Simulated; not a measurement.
Runs of the program on MgRh. It takes space group Pm-3m (No. 221, cubic). Conventional cell: a = 3.099 Å, b = 3.099 Å, c = 3.099 Å, α = 90.00°, β = 90.00°, γ = 90.00°. Rh (site symmetry m-3m) is surrounded by 8 Mg at 2.68 Å. Mg (site symmetry m-3m) is surrounded by 8 Rh at 2.68 Å.

| task | level | k mesh | cutoff (eV) | smearing | points for each segment of the path | mesh quality | gap on the mesh (eV) | pressure (GPa) |
| --- | --- | --- | --- | --- | --- | --- | --- | --- |
| band structure | r2SCAN | 5 × 5 × 5 | 500 | fermi-dirac 0.05 eV | 14 | coarse | none | 0.2 |
| band structure | LDA | 5 × 5 × 5 | 420 | fermi-dirac 0.05 eV | 14 | coarse | none | -5.2 |
| single point | LDA | 9 × 9 × 9 | 420 | gaussian 0.05 eV | - | not flagged | none | (a) |
| band structure | PBEsol | 5 × 5 × 5 | 420 | fermi-dirac 0.05 eV | 14 | coarse | none | -0.8 |

Alike in all rows: potentials or basis built-in PAW; no spin polarisation; cell as given.

Q: Fill in the values left out.

A: (a) -6.4.

Caveats: some runs use coarse meshes; the PAW data sets come from PBE, with cores solved anew for the run's functional, which leaves a small shift of forces and pressure.

A k mesh can miss the band edges, and the runs leave out spin-orbit coupling on Rh.

A gap of «none» marks a metal or a gap under the smearing width.

Not every run made on this cell is shown here.

Wall time of the runs with 2 atoms in the input: PBEsol band structure, 0.9 s on 2 threads; LDA band structure, 1.1 s on 2 threads; LDA single point, 1.3 s on one thread; r2SCAN band structure, 1.6 s on 2 threads. They ran on Arm Neoverse V2 or Intel Xeon at 2.3 GHz. The times give a sense of scale, and aren't a controlled comparison. The hosts were shared, so the times are rough. The program was a development build.
